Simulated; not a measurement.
Sr2CuO3:

```xyz
6
Lattice="-1.7425 1.9560 6.3440 1.7425 -1.9560 6.3440 1.7425 1.9560 -6.3440" Properties=species:S:1:pos:R:3 pbc="T T T"
Sr    0.0000    1.9560    4.4713
Sr    1.7425    0.0000    1.8727
Cu    0.0000    1.9560    0.0000
O     0.0000    0.0000    0.0000
O     0.0000    1.9560    1.9540
O     1.7425    0.0000    4.3900
```

Base run:

```yaml
Program: an electronic-structure code
Functional: r2SCAN
Potentials_or_basis: all-electron LAPW, scalar-relativistic
Cutoff: 405 eV (chosen from the basis error)
Basis_error_allowed: 0.002 eV/atom
k_mesh: 10 × 10 × 10
Occupations: fermi-dirac, width 0.05 eV
Spin: no spin polarisation
```

Its results: pressure 0.1 GPa; largest force 0.130 eV/Å.

The run is repeated on the same cell with these changes: functional from r2SCAN to LDA. What comes out?

Pressure -6.2 GPa; largest force 0.185 eV/Å.

Caveats: an odd number of electrons without spin polarisation forces a metal; a magnetic or distorted state may lie lower; the run has no spin polarisation.

Wall-clock times with 6 atoms in the input: LDA band structure, 3.6 min; r2SCAN band structure, 3.9 min. They ran on 4 threads of Intel Xeon at 2.5 GHz (Skylake/Cascade Lake). The times give a sense of scale, and aren't a controlled comparison. The hosts were shared, so the times are rough. The program was a development build.
